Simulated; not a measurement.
PbSe: the effect of functional

The system is PbSe.

```
Pb Se
1.0
     3.75892    0.00000    0.00000
     0.00000    3.75892    0.00000
     0.00000    0.00000    3.75892
Pb Se
1 1
Cartesian
  0.0000 0.0000 0.0000
  1.8795 1.8795 1.8795
```

Measurements of this composition are mostly on another form, of space group No. 225.

The cell isn't the ideal one: volume scaled by 0.98.

Alike in all runs:

| Property | Result |
| --- | --- |
| Program | unnamed code |
| Task | single point |
| Potentials or basis | all-electron LAPW, scalar-relativistic |
| Cutoff | 159 eV (chosen from the basis error) |
| Basis error allowed | 0.001 eV/atom |
| k mesh | 7 × 7 × 7 |
| Occupations | fermi-dirac, width 0.05 eV |
| Spin | no spin polarisation |

Problem. One run gave: pressure -2.3 GPa. Which functional did it use?
A. LDA
B. PBEsol
C. r2SCAN

Solution. B.

```csv
functional,pressure (GPa)
LDA,-4.0
PBEsol,-2.3
r2SCAN,0.3
```

Wall-clock times with 2 atoms in the input: LDA single point, 7.8 s; PBEsol single point, 8 s; r2SCAN single point, 12 s. They ran on one thread of Arm Neoverse V1. Each time covers all that its run computed. The hosts were shared, and the program was a development build.
